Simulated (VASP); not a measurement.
# CSO under changes of volume

One of the cells (26.572 Å³/atom); the others are scaled copies at fixed shape and fractional positions:

```
S O C
1.0
     2.61794   -3.65189    0.00000
     2.61794    3.65189    0.00000
    -0.93716    0.00000    4.16905
S O C
1 1 1
Direct
  0.31168 0.31168 0.99850
  0.78374 0.78374 0.43643
  0.58039 0.58039 0.24835
```

The cell comes from a database or a generator and needn't be the stable form of this composition.

* Program: VASP 6.6.1
* Functional: PBE
* Potentials or basis: VASP PAW PBE potentials, release 64 (S, O, C)
* Cutoff: 520 eV
* k mesh: 7 × 7 × 7
* Occupations: fermi-dirac, width 0.05 eV
* Spin: no spin polarisation

```tsv
volume (Å³/atom)	energy over the lowest point (meV/atom)	pressure (GPa)	gap on the mesh (eV)	largest force (eV/Å)
24.488	?	?	?	?
25.009	9.32	2.9	5.02	1.614
25.530	1.87	1.5	4.97	0.742
26.572	0.00	-1.0	4.87	0.834
27.093	4.79	-2.1	4.82	1.546
27.614	12.94	-3.1	4.77	2.212
```

Task: What does the run at 24.488 Å³/atom give?

Result: Energy over the lowest point 21.71 meV/atom; pressure 4.5 GPa; gap on the mesh 5.07 eV; largest force 2.547 eV/Å.

Worked out: A Birch-Murnaghan fit of order 3 (a polynomial in V^(-2/3)) to the other rows has its minimum at 26.16 Å³/atom with B0 = V·E''(V) = 61 GPa and B' = 3.8 at fixed shape and positions, which overstates the stiffness. It gives 21.71 meV/atom at 24.488 Å³/atom, against the run's 21.71, and -dE/dV = 4.6 GPa, against 4.5. A straight line through the other rows of the gap, of slope -2.52 eV per unit of ln V, extrapolates to 5.07 eV, against the run's 5.07.

Energies are extrapolated to zero smearing.

Caveats: the standard files for N, O and F lose accuracy on very short bonds; an odd mesh through Γ misses points on the zone boundary, where band edges often lie; forces of over 1 eV/Å show positions far from the minimum, so gaps and moduli don't describe the material at rest (some runs).

Cost: 6 timed runs behind this (PBE equation of state; inputs of 3 atoms) took 2 to 3 min of wall time each (median 2.4 min), on one MPI rank of AMD EPYC 7R43 (Zen 3). Launch command: `mpirun -np 1 vasp_std > vasp.out`. The hosts were shared with other jobs.
